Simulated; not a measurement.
SnP:

```
Sn P
1.0
     4.07270    0.00000    0.00000
     0.45082    4.04767    0.00000
    -2.26176   -2.02384    2.71577
Sn P
1 1
Cartesian
  0.0028 0.0025 0.0000
  2.5847 2.3128 0.0000
```

The cell comes from a database or a generator and needn't be the stable form of this composition.

The cell isn't the ideal one: the cell as VASP's run set it.

Base run:

| Property | Result |
| --- | --- |
| Program | unnamed code |
| Functional | PBE |
| Potentials or basis | all-electron LAPW, scalar-relativistic |
| Cutoff | 227 eV (chosen from the basis error) |
| Basis error allowed | 0.001 eV/atom |
| k mesh | 10 × 10 × 10 |
| Occupations | gaussian, width 0.05 eV |
| Spin | no spin polarisation |

Its results: band gap on the k mesh none (metal or under the smearing width); pressure 1.4 GPa; largest force 0.130 eV/Å.

The run is repeated on the same cell with these changes: functional from PBE to RPBE; dispersion from none to D3(BJ). What comes out?

Band gap on the k mesh none (metal or under the smearing width); pressure -13.4 GPa; largest force 0.245 eV/Å.

Several settings changed at once, so the effect can't be laid on one alone.

Caveats: pairwise dispersion overbinds metals, which lowers pressure and volume (some runs).

Wall-clock times with 2 atoms in the input: PBE single point, 38 s; RPBE+D3(BJ) single point, 38 s. They ran on one thread of Arm Neoverse V1. Launch command: `dft run input.yaml --threads 1 --pin off --max-ram 3072MiB --backend cpu --events-out ev --progress --plain --runs-dir out`. This isn't a like-for-like benchmark. The hosts were shared with other jobs. The unnamed code was a development build.
